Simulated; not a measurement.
# LDA, PBE, PBEsol and r²SCAN on CsI

```xyz
2
Lattice="4.5667 0.0000 0.0000 0.0000 4.5667 0.0000 0.0000 0.0000 4.5667" Properties=species:S:1:pos:R:3 pbc="T T T"
Cs    0.0000    0.0000    0.0000
I     2.2833    2.2833    2.2833
```

Atoms are numbered in the order listed.

Conventional cell: a = 4.567 Å, b = 4.567 Å, c = 4.567 Å, α = 90.00°, β = 90.00°, γ = 90.00°. Cs (atom 1) has 8 I at 3.95 Å as nearest neighbours. Around I (atom 2) lie 8 Cs at 3.95 Å.

The cell is COD entry 9008790, as deposited and not checked against the literature; nothing was relaxed.

No spin–orbit coupling, which matters for the heavy atoms here.

One fixed cell is solved with several functionals by full-potential LAPW, scalar-relativistically. A positive pressure means that the functional wants a larger cell.

Numerical set-up: a Γ-centred 7×7×7 k mesh, Fermi–Dirac smearing of 0.01 eV, basis error target 0.25 meV/atom, no spin polarisation.

```
setting  P (GPa)  gap over the k mesh and a high-symmetry path (eV)  lowest level at Γ above −25 eV, from the valence-band top or, without a gap, the Fermi level (eV)
    PBE        ?                                               3.89                                                                                             -20.37
    LDA        ?                                               3.53                                                                                             -20.39
 PBEsol    -0.45                                               3.72                                                                                             -20.34
 r²SCAN     0.38                                               4.62                                                                                             -20.94
```

Q: What belongs in the row "LDA", column "P (GPa)"?

A: -1.41.

Q: Give the missing entry: row "PBE", column "P (GPa)".

A: 0.75.

Time and hardware: 4 timed runs behind this (inputs of 2 atoms) took 4.9 to 10 s of wall time each, on one thread of Intel Xeon 6975P-C (Granite Rapids). Launch command: `dft run input.yaml --threads 1 --pin off --max-ram 2048MiB --backend cpu --events-out ev --progress --plain --runs-dir out`. The hosts were shared with other jobs. The program was a development build.
